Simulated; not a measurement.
Simulated. Plane-wave DFT: natural occupations of the f shells on orthogonalised atomic orbitals at the end of the run, rising, by spin; atoms or cell relaxed as the task says.

```
cell
1.0
     0.0000    5.5118   -5.5118
     5.5118    5.5118    0.0000
     5.5118    0.0000   -5.5118
Dy Ca F
1 7 16
Direct
  0.9947 0.5070 0.4954
  0.0000 0.0000 0.5000
  0.5000 0.5000 0.5000
  0.5000 0.0000 0.5000
  0.0000 0.5000 0.0000
  0.0000 0.0000 0.0000
  0.5000 0.5000 0.0000
  0.5000 0.0000 0.0000
  0.1250 0.1250 0.1250
  0.1240 0.6217 0.1195
  0.6250 0.1250 0.1250
  0.6250 0.6250 0.1250
  0.1298 0.1208 0.6297
  0.1238 0.6251 0.6308
  0.6250 0.1250 0.6250
  0.6339 0.6225 0.6159
  0.3710 0.3739 0.3739
  0.3750 0.8750 0.3750
  0.8762 0.3656 0.3805
  0.8721 0.8782 0.3757
  0.3750 0.3750 0.8750
  0.3750 0.8750 0.8750
  0.8720 0.3712 0.8761
  0.8750 0.8750 0.8750
```

Starting moments (μB): Dy 4; others 0.

- cell charge: 0 e
- spin: collinear
- scf start: searched state
- lower state search: off
- functional: PBE
- wave cutoff: 420 eV
- k mesh: 2, 2, 2
- k shift: 0, 0, 0 mesh steps
- gaussian smearing: 0.02 eV
- task: relax atoms

Question: How are the f shells occupied at the end?

Answer: 

| shell atom | shell element | shell spin | shell occupation 1 (e) | shell occupation 2 (e) | shell occupation 3 (e) | shell occupation 4 (e) | shell occupation 5 (e) | shell occupation 6 (e) | shell occupation 7 (e) |
| --- | --- | --- | --- | --- | --- | --- | --- | --- | --- |
| 1 | Dy | up | 1 | 1 | 1 | 1 | 1 | 1 | 1 |
| 1 | Dy | down | 0.01 | 0.01 | 0.01 | 0.02 | 0.91 | 0.91 | 0.91 |

Caveats: 4f shell without a U, which puts 4f levels too near the Fermi level; a carrier lies in a band of the host or at its edge, so the energy may hold band filling; occupations loosely converged; open f or d shells may hold a state above the lowest; the supercell is small; state may not be the lowest; a known weakness of the program can leave open 4f or 5f shells on a higher state.

Run times: 5 timed runs behind this took 0.72 s to 2.7 min of wall time each (median 1.7 s), on 8 threads of Arm Neoverse V1. Of these: PBE cell relaxation (3 atoms), 0.96 s; PBE single point (24 atoms), 1.7 s; PBE phonon run, 3.1 s; PBE relaxation (24 atoms), 2.7 min. Launch command: `dft run input.yaml --threads 8 --pin off --max-ram 14336MiB --backend cpu --events-out ev --progress --plain --runs-dir out`. The times give a sense of scale, and aren't a controlled comparison. The machines were shared, so the times are rough. The program was a development build.
